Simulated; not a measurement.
**Na$_{3}$CrF$_{6}$, several self-consistent solutions**

```
Na Cr F
1.0
     5.49130    0.00000    0.00000
     0.00000    5.70210    0.00000
    -5.43792    0.00000    7.91245
Na Cr F
6 2 12
Direct
  0.26900 0.05540 0.75420
  0.73100 0.55540 0.74580
  0.73100 0.94460 0.24580
  0.26900 0.44460 0.25420
  0.50000 0.00000 0.50000
  0.50000 0.50000 0.00000
  0.00000 0.00000 0.00000
  0.00000 0.50000 0.50000
  0.88740 0.94640 0.77500
  0.11260 0.44640 0.72500
  0.11260 0.05360 0.22500
  0.88740 0.55360 0.27500
  0.23480 0.72250 0.06860
  0.76520 0.22250 0.43140
  0.76520 0.27750 0.93140
  0.23480 0.77750 0.56860
  0.66550 0.82390 0.94970
  0.33450 0.32390 0.55030
  0.33450 0.17610 0.05030
  0.66550 0.67610 0.44970
```

All energies were calculated with an electronic-structure code (r2SCAN; 500 eV; 5×4×3 Γ-centred mesh; fermi-dirac occupations of width 0.050 eV). The atoms are fixed and numbered as listed; spin is collinear, without spin-orbit coupling.

Different starts of the self-consistent cycle ended in different solutions. Their moments in μB:

```
state   Cr7    Cr8  other atoms together  size of the net moment a cell
    A  2.38   2.38                  0.23                           6.00
    B  0.00   0.00                  0.00                           0.00
    C  2.38  -2.38                  0.00                           0.00
```

Site moments are taken in small spheres that don't touch (radius about 0.4 of the atom's shortest bond), so those of the magnetic atoms read low, and they needn't add up to the net moment. State B was run without spin polarisation.

What is the order in energy at zero smearing?

State A (parallel moments) comes first by a margin too small to trust; C (antiparallel, compensated) is level with it, B (without moments) lies 328 meV above it, all counted an atom of the cell. The two lowest differ by only 0.1 meV for each atom with a column above, which mesh or functional could overturn.

Which states have a gap on the mesh, and what pressure does each exert on this cell?

A: gap 3.76 eV, -0.1 GPa; B: no gap, -0.8 GPa; C: gap 3.85 eV, -0.1 GPa (positive in compression).

What does magnetism gain here?

328 meV an atom of the cell, or 3282 meV for each Cr atom, against state B, which has none. A run without spin would miss this and give wrong energies and forces. That state isn't the paramagnet, which keeps its moments, so this is no ordering energy.

The cell is that of a Crystallography Open Database entry, unchanged.

Caveats: only orders that fit this cell and collinear spins were tried, so the true order may need a larger cell or canted moments; atoms and cell are not relaxed, and each state would relax in its own way; semilocal functionals without U often misplace the states of 3d oxides, halides and chalcogenides; the k mesh is coarse, so differences of a few meV are uncertain where a state is a metal; one start a pattern, so a lower state of the same pattern may exist; the nearest magnetic pairs stand parallel in every state found, so their coupling isn't measured; the nearest magnetic atoms form triangles, which frustrates antiparallel coupling, so the true order may be non-collinear or need another cell.
